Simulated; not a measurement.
All numbers below come from an electronic-structure code, DFT PBE, scalar-relativistic, plane waves, PAW. Settings: cutoff 420 eV, Γ-centred meshes no coarser than 0.19 Å⁻¹ for metals and 0.3 Å⁻¹ for insulators (2π included), Gaussian smearing.

All energies are static (0 K, no zero-point motion). Larger cells and other orderings weren't all tried, so the list isn't exhaustive. The k mesh leaves about 4 meV/atom of noise in metals. Spin–orbit coupling is left out. No run is spin-polarised.

4 distinct structures were compared, and 3 of them are shown here.

**Question.** Order these relaxed structures of Zr3Hg by energy, lowest first, with the energy over the lowest of them.
A. Space group Fm-3m (No. 225), cubic, a = 7.044 Å. Zr on Wyckoff site b (1 atom of the primitive cell) has 8 Zr at 3.05 Å and 6 Hg at 3.52 Å; around Zr on Wyckoff site c (2 atoms of the primitive cell) lie 4 Hg at 3.05 Å, 4 Zr at 3.05 Å and 6 Zr at 3.52 Å; Hg has 8 Zr at 3.05 Å and 6 Zr at 3.52 Å.
B. Space group P6_3/mmc (No. 194), hexagonal, a = 6.255 Å, c = 5.222 Å. Zr is coordinated by 8 Zr at 3.09–3.19 Å and 4 Hg at 3.13–3.16 Å; Hg has 12 Zr at 3.13–3.16 Å.
C. Space group Pm-3n (No. 223), cubic, a = 5.596 Å. Zr has 2 Zr at 2.80 Å, 4 Hg at 3.13 Å and 8 Zr at 3.43 Å; around Hg lie 12 Zr at 3.13 Å.

**Answer.** C (0 meV/atom), B (104 meV/atom), A (197 meV/atom).

Cost: 6 of the runs behind this (PBE cell relaxation; inputs of 2 to 8 atoms) needed 12 s to 7.9 min of wall time each (median 69 s), on one thread of AMD EPYC 9R45 (Zen 5) or Arm Neoverse V2 (where recorded). Some hosts were shared with other jobs. The program was a development build.
